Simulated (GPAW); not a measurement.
Runs of GPAW 26.7.0 on Au. Symmetry: Im-3m, No. 229, cubic system. Conventional cell: a = 3.315 Å, b = 3.315 Å, c = 3.315 Å, α = 90.00°, β = 90.00°, γ = 90.00°. Au (site symmetry m-3m) is surrounded by 8 Au at 2.87 Å. This isn't the form of Au at room conditions, which is fcc.

| level | gap on the mesh (eV) | pressure (GPa) | relaxed volume (Å³/atom) |
| --- | --- | --- | --- |
| PBEsol+D3(BJ) | none | 0.0 | 16.80 |
| PBEsol | none | 0.0 | 17.38 |
| PBEsol+D4 | none | 0.0 | (b) |
| PBEsol+D3 | none | 0.0 | 17.05 |
| PBEsol+D3(BJ)+ATM | none | 0.0 | (a) |

Alike in all rows: task relaxation of cell and atoms; potentials or basis PAW data sets generated in the run's folder for this functional, pw; no spin polarisation; cell relaxed; k mesh 11 × 11 × 11; cutoff (eV) 600; smearing fermi-dirac 0.05 eV.

Task: Fill in the values left out.

Result: (a) 16.95; (b) 17.04.

Caveats: with this Au data set, volumes or pressures lay over 1.5 % or 2 GPa off other programs in two to four cells of ten; the real-space grid changes only in steps as the cell moves; pairwise dispersion overbinds metals, which lowers pressure and volume (some runs).

A k mesh can miss the band edges, and the runs leave out spin-orbit coupling on Au.

A gap of «none» marks a metal or a gap under the smearing width.

Timing: 5 timed runs behind this took 36 to 40 s of wall time each (median 37 s), on one thread of Arm Neoverse V1. Of these: PBEsol+D3(BJ) cell relaxation, 36 s; PBEsol+D3 cell relaxation, 36 s; PBEsol+D4 cell relaxation, 38 s; PBEsol cell relaxation, 40 s. This isn't a like-for-like benchmark. The hosts were shared with other jobs, which can slow a run.
